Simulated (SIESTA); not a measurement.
Crystal: Nd2O3.

```
CELL_PARAMETERS angstrom
3.84716 0.00000 0.00000
-1.92358 3.33174 0.00000
0.00000 0.00000 6.02042
ATOMIC_POSITIONS crystal
Nd 0.33333 0.66667 0.24786
Nd 0.66667 0.33333 0.75214
O 0.00000 0.00000 0.00000
O 0.33333 0.66667 0.64516
O 0.66667 0.33333 0.35484
```

The cell is a database's computed one.

Base run:

```yaml
Program: SIESTA 5.4.2
Functional: PBEsol
Potentials_or_basis: PseudoDojo 0.4 standard with PseudoDojo 3+ lanthanides (4f in the core) (PBE and PBEsol files)
Basis: DZP (energy shift 0.003 Ry; two zetas on semicore shells)
Grid_cutoff: 800 Ry
Energy_shift: 0.003 Ry
k_mesh: 8 × 8 × 5
Occupations: fermi-dirac, width 0.05 eV
Spin: collinear spin, ferromagnetic start
Starting_moments: "[3.0, 3.0, 0.0, 0.0, 0.0] μB"
```

Its results: band gap on the k mesh 3.78 eV, indirect (least direct gap 4.24 eV); pressure -0.3 GPa; net moment 0.00 μB per cell; largest force 0.171 eV/Å.

The run is repeated on the same cell with these changes: functional from PBEsol to LDA; potentials or basis from PseudoDojo 0.4 standard with PseudoDojo 3+ lanthanides (4f in the core) (PBE and PBEsol files) to PseudoDojo 0.4 standard with PseudoDojo 3+ lanthanides (4f in the core) (PBE and LDA files). What comes out?

Band gap on the k mesh 3.74 eV, indirect (least direct gap 4.18 eV); pressure -3.7 GPa; net moment 0.00 μB per cell; largest force 0.097 eV/Å.

Caveats: the magnetic or orbital state may not be the lowest; the potentials were made for another functional, which shifts forces and pressure; spin-orbit coupling is left out, which moves the levels of the heavy elements; the mesh misses the band edges, which the band path finds closer together; the 4f electrons are frozen in the core as for a trivalent ion, so they carry no moment and show no levels; the basis of atomic orbitals isn't converged, which shifts pressures, moduli and gaps.

Wall-clock times with 5 atoms in the input: LDA band structure, 5.2 min; PBEsol band structure, 5.4 min. They ran on one thread of Arm Neoverse V1. Launch command: `siesta Nd2O3.fdf > Nd2O3.out 2>&1`. This isn't a like-for-like benchmark. The hosts were shared with other jobs.
